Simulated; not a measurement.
**AlCu (Pm-3m), a vibration from a frozen displacement**

All numbers below come from DFT PBEsol, scalar-relativistic, plane waves, PAW. Settings: plane waves to 420 eV, k-mesh 20×20×20 (Γ-centred), Gaussian smearing 0.15 eV. No spin polarisation. Energies are free energies at this smearing, counted from the undisturbed cell; pressure is positive in compression.

The starting cell (relaxed at this level; it needn't be the usual structure):

```yaml
crystal:
  lattice:
    - [2.95600, 0.00000, 0.00000]
    - [0.00000, 2.95600, 0.00000]
    - [0.00000, 0.00000, 2.95600]
  atoms:
    - { symbol: Al, position: [0.00000, 0.00000, 0.00000] }
    - { symbol: Cu, position: [0.50000, 0.50000, 0.50000] }
```

Every Al atom is moved by x along the Cartesian unit vector (0.577, 0.577, 0.577); the cell and all other atoms stay fixed. The cell's volume is 25.83 Å³; the moved atoms weigh 26.982 u together and the others 63.546 u. Some rows repeat others by symmetry and weren't run.

| x (Å) | ΔE (meV/cell) | total force on the moved atoms along the move (eV/Å) | pressure (GPa) |
| --- | --- | --- | --- |
| -0.2000 | 93.71 | 0.9831 | 2.1421 |
| -0.1750 | 70.92 | 0.8413 | 1.6371 |
| -0.1500 | 51.59 | 0.7070 | 1.2024 |
| -0.1250 | 35.52 | 0.5794 | 0.8368 |
| -0.1000 | 22.57 | 0.4571 | 0.5392 |
| -0.0750 | 12.63 | 0.3391 | 0.3086 |
| -0.0500 | 5.59 | 0.2243 | 0.1444 |
| -0.0250 | 1.39 | 0.1117 | 0.0461 |
| 0.0000 | 0.00 | 0.0000 | 0.0134 |
| 0.0250 | 1.39 | -0.1117 | 0.0461 |
| 0.0500 | 5.59 | -0.2243 | 0.1444 |
| 0.0750 | 12.63 | -0.3391 | 0.3086 |
| 0.1000 | 22.57 | -0.4571 | 0.5392 |
| 0.1250 | 35.52 | -0.5794 | 0.8368 |
| 0.1500 | 51.59 | -0.7070 | 1.2024 |
| 0.1750 | 70.92 | -0.8413 | 1.6371 |
| 0.2000 | 93.71 | -0.9831 | 2.1421 |

Question: What frequency belongs to this motion?

Answer: The force constant is k = −dF/dx = 4.469 eV/Å², from the parabola through x = -0.0250, 0 and 0.0250. In every cell the moved atoms swing against the rest, so the mass is μ = m₁m₂/(m₁ + m₂) = 18.940 u, and ν̃ = 521.5 cm⁻¹ × √(|k|/μ) = 253 cm⁻¹. To first order in x, and within 1 %, the force on every atom lies along the move and, within each of the two groups, in proportion to the atom's mass, so this is itself a mode at the zone centre of this cell.

Question: How far does the harmonic law reach?

Answer: At x = -0.200 Å, kx²/2 = 89.37 meV against the computed 93.71 meV (+4.9 %): the well is still close to harmonic there.

Question: The pressure changes with x². What does that say about the frequency under compression?

Answer: With E = k(V)x²/2, k ∝ V^(−2γ) and x scaling with the cell as V^(1/3), P − P0 = −∂E/∂V = (2γ − 2/3) ΔE/V. At x = 0.0500 Å, V(P − P0) = 25.83 × 0.13102 / 160.2 eV = 21.12 meV and ΔE = 5.59 meV, so γ = 1/3 + V(P − P0)/(2ΔE) = 2.22. This is the Grüneisen parameter of the motion under uniform scaling of the cell: shrinking the cell evenly by 1 % in volume raises the frequency by about 2.22 %.

In a metal these slopes depend on the k mesh and the smearing.

Timing: 8 of the runs behind this (PBEsol single point; inputs of 2 atoms) took 6.1 to 9.8 s of wall time each (median 7.2 s), on 1 to 2 threads of AMD EPYC (Zen 3) or AMD EPYC 9R45 (Zen 5). Launch command of the longest: `dft run input.yaml --threads 1 --pin off --max-ram 2560MiB --backend cpu --events-out ev --progress --plain --runs-dir out`. The hosts were shared with other jobs. The program was a development build.
